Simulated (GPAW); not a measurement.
The system is TaN.

```
CELL_PARAMETERS angstrom
0.00000 2.21132 2.21132
2.21132 0.00000 2.21132
2.21132 2.21132 0.00000
ATOMIC_POSITIONS crystal
Ta 0.50000 0.50000 0.50000
N 0.00000 0.00000 0.00000
```

The cell comes from a database or a generator and needn't be the stable form of this composition.

- Program: GPAW 26.7.0
- Task: relaxation of cell and atoms
- Functional: revPBE
- Dispersion: D3(BJ)
- Potentials or basis: the program's PAW data sets (release 1.2.1) made for this functional
- Cutoff: 800 eV
- Basis: pw
- k mesh: 10 × 10 × 10
- Occupations: fermi-dirac, width 0.05 eV
- Spin: no spin polarisation

At the start: pressure -11.1 GPa; volume 10.81 Å³/atom.

Question: Where does the relaxation end?

Answer: Over 17 steps the energy falls by 11.3 meV/atom and the volume is 10.46 Å³/atom (-3.3 %); space group Fm-3m (No. 225, to 0.05 Å).

The path:
```csv
step,energy change (eV),largest force (eV/Å),pressure (GPa),volume (Å³)
1,0.0000,0.0000,-11.06,21.63
2,-0.0131,0.0000,-7.54,21.39
3,-0.0227,0.0000,-1.23,20.99
4,-0.0150,0.0000,6.09,20.57
5,-0.0162,0.0000,5.53,20.60
6,-0.0182,0.0000,4.47,20.66
7,-0.0205,0.0000,3.03,20.74
8,-0.0222,0.0000,1.34,20.84
9,-0.0227,0.0000,-0.44,20.94
10,-0.0227,0.0000,-0.43,20.94
11,-0.0227,0.0000,-0.41,20.94
12,-0.0227,0.0000,-0.38,20.94
13,-0.0227,0.0000,-0.35,20.94
14,-0.0227,0.0000,-0.30,20.93
15,-0.0226,0.0000,-0.26,20.93
16,-0.0226,0.0000,-0.20,20.93
17,-0.0226,0.0000,-0.13,20.92
```

Final structure:
```
CELL_PARAMETERS angstrom
0.00000 2.18709 2.18709
2.18709 0.00000 2.18709
2.18709 2.18709 0.00000
ATOMIC_POSITIONS crystal
Ta 0.50000 0.50000 0.50000
N 0.00000 0.00000 0.00000
```

Caveat: the real-space grid changes only in steps as the cell moves; pairwise dispersion overbinds metals, which lowers pressure and volume.

Run time: the revPBE+D3(BJ) cell relaxation behind this (2 atoms in its input) needed 3.5 min of wall time on one thread of Arm Neoverse V2. The host was shared with other jobs, which can slow a run.
